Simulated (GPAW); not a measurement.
HfS2: band structure with TASK

**Measured values to compare with.**

From “Stress-Tuned Optical Transitions in Layered 1T-MX2 (M=Hf, Zr, Sn; X=S, Se) Crystals”, 2022, pmc:9565717, for a bulk crystal of HfS2: band gap 1.96 eV (indirect).

The system is HfS2.

```xyz
3
Lattice="3.6397 0.0000 0.0000 -1.8198 3.1520 0.0000 0.0000 0.0000 6.0556" Properties=species:S:1:pos:R:3 pbc="T T T"
Hf    0.0000    0.0000    0.0000
S     0.0000    2.1014    1.4294
S     1.8198    1.0507    4.6262
```

The cell is a database's computed one.

| Item | Value |
| --- | --- |
| Program | GPAW 26.7.0 |
| Task | band structure |
| Functional | TASK |
| Potentials or basis | GPAW PAW data sets (gpaw-data 1.2.1) |
| Cutoff | 600 eV |
| Basis | pw |
| k mesh | 6 × 6 × 3 |
| Occupations | fermi-dirac, width 0.05 eV |
| Spin | spin-orbit coupling, no magnetisation |
| Maxiter | 150 |
| Band path | GMKGALHA,LM,KH |
| Band points | 100 |
| spin axis theta (degrees) | 0 |
| spin axis phi (degrees) | 0 |
| Soc after scf | second variation without the xc potential |

The pressure is 7.9 GPa, the largest force is 0.221 eV/Å and the band gap on the k mesh is 2.07 eV, indirect (least direct gap 2.79 eV). The band gap along the path is 2.02 eV, indirect (least direct gap 2.79 eV).

Forces in eV/Å, atoms in the order of the input:
```
Hf   0.000  0.000  0.000
S    0.000  0.000  0.221
S    0.000  0.000 -0.221
```

Stress tensor (GPa, compression positive):
```
8.13 0.00 0.00
0.00 8.13 0.00
0.00 0.00 7.33
```

Levels at the corners of the path, in eV from the valence-band top:
```
point  band 21  band 22  band 23  band 24  band 25  band 26  band 27  band 28
    Γ    -0.03    -0.03     0.00     0.00     2.79     2.79     2.83     2.84
    M    -1.81    -1.81    -1.32    -1.32     2.17     2.17     4.87     4.87
    K    -2.09    -2.09    -1.70    -1.70     3.58     3.58     4.49     4.49
    Γ    -0.03    -0.03     0.00     0.00     2.79     2.79     2.83     2.84
    A    -0.24    -0.24    -0.09    -0.09     2.78     2.78     2.81     2.81
    L    -1.25    -1.25    -0.92    -0.92     2.02     2.02     4.86     4.86
    H    -1.87    -1.87    -1.86    -1.86     3.71     3.71     4.29     4.29
    A    -0.24    -0.24    -0.09    -0.09     2.78     2.78     2.81     2.81
    L    -1.25    -1.25    -0.92    -0.92     2.02     2.02     4.86     4.86
    M    -1.81    -1.81    -1.32    -1.32     2.17     2.17     4.87     4.87
    K    -2.09    -2.09    -1.70    -1.70     3.58     3.58     4.49     4.49
    H    -1.87    -1.87    -1.86    -1.86     3.71     3.71     4.29     4.29
```

Run time: 2.7 min on 1 thread of Intel(R) Xeon(R) 6975P-C (Granite Rapids), on a shared host, peak memory 0.56 GiB.

A measured gap of HfS2 is 1.96 eV (indirect; quoted in “Stress-Tuned Optical Transitions in Layered 1T-MX2 (M=Hf, Zr, Sn; X=S, Se) Crystals”, 2022, pmc:9565717); the calculated 2.02 eV misses it by +0.06 eV. The value is that of TASK, without temperature or zero-point motion. The cell is a database's relaxed one, not the measured one, which moves gaps too.

Caveat: spin-orbit coupling was added after a scalar SCF, so levels and gaps hold it while energy, forces, pressure and moments don't; this program's spin-orbit splittings come out too wide for heavy elements; the PAW data sets were made with another functional, which shifts forces and pressure a little.
